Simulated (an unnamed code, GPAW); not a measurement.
This is a calculation of CuPd for GPAW 26.7.0 (ASE script). Atoms were shifted at random by some hundredths of an Å from the given cell, which wasn't relaxed again for these runs. The cell comes from a database or a generator and needn't be the stable form of this composition.

Contents of run.py:

```python
from ase import Atoms
from ase.dft.bandgap import bandgap
from ase.io import write
from ase.units import GPa
from gpaw import GPAW, PW, setup_paths

setup_paths.insert(0, '.')

atoms = Atoms(['Pd', 'Cu'],
              cell=[[1.517327, -2.19697, 0.0],
                    [1.517327, 2.19697, 0.0],
                    [0.0, 0.0, 4.187999]],
              scaled_positions=[[0.497158, 0.488926, 0.499766],
                                [0.002975, 0.028267, 0.006807]],
              pbc=True)

calc = GPAW(mode=PW(600),
            xc='PBEsol',
            kpts={'size': (11, 11, 7), 'gamma': True},
            occupations={'name': 'fermi-dirac', 'width': 0.05},
            nbands=26,
            convergence={'density': 1e-05, 'energy': 1e-05},
            maxiter=150,
            txt='gpaw.txt')
atoms.calc = calc
energy = atoms.get_potential_energy()
forces = atoms.get_forces()
stress = atoms.get_stress()
calc.write('gs.gpw')
write('result.traj', atoms)
print(f'Energy: {energy:.6f} eV')
print('Forces (eV/A):')
print(forces.round(4))
print('Stress (GPa):', (stress / GPa).round(3))
print('Fermi level:', round(calc.get_fermi_level(), 4), 'eV')
print(f'Gap: {bandgap(calc)[0]:.4f} eV, direct: {bandgap(calc, direct=True)[0]:.4f} eV')
```

Potentials or basis: PAW data sets generated in the run's folder for this functional, pw.

Launch:

```bash
$ gpaw-setup -f PBEsol Cu Pd
$ OMP_NUM_THREADS=1 python run.py
```

Q: Set up the same calculation for the unnamed code. Potentials or basis there: all-electron LAPW, scalar-relativistic.

A: As run (cutoffs and basis follow the program's own potentials, and thresholds, step limits or extra output files can differ):

Contents of input.yaml:

```yaml
crystal:
  lattice:
    - [1.517327, -2.19697, 0.0]
    - [1.517327, 2.19697, 0.0]
    - [0.0, 0.0, 4.187999]
  atoms:
    - { symbol: Pd, position: [0.497158, 0.488926, 0.499766] }
    - { symbol: Cu, position: [0.002975, 0.028267, 0.006807] }
kpoints:
  mp_grid: { grid: [11, 11, 7] }
scf:
  occupations: { method: fermi_dirac, width: 0.05 }
hamiltonian:
  xc: pbesol
  pseudopotentials: { kind: all_electron, lapw: { basis_error: 0.001 } }
output:
  forces: true
  stress: true
  eigenvalues: true
  populations: true
```

Potentials or basis: all-electron LAPW, scalar-relativistic.

Command:

```console
$ dft run input.yaml --threads 1 --pin off --max-ram 3072MiB --backend cpu --events-out ev --progress --plain --runs-dir out
```

Both were run:

|  | GPAW | unnamed code |
| --- | --- | --- |
| Pressure | -7.2 GPa | -8.2 GPa |
| Largest force | 0.320 eV/Å | 0.314 eV/Å |

Where the unnamed code's input types no cutoff or centring, it takes its own default and a Γ-centred mesh.

Pressure is positive in compression.

Wall-clock times with 2 atoms in the input: PBEsol single point in the unnamed code, 3.8 min on one thread of Arm Neoverse V1. Each time covers all that its run computed. The hosts were shared, so the times are rough. The unnamed code was a development build.
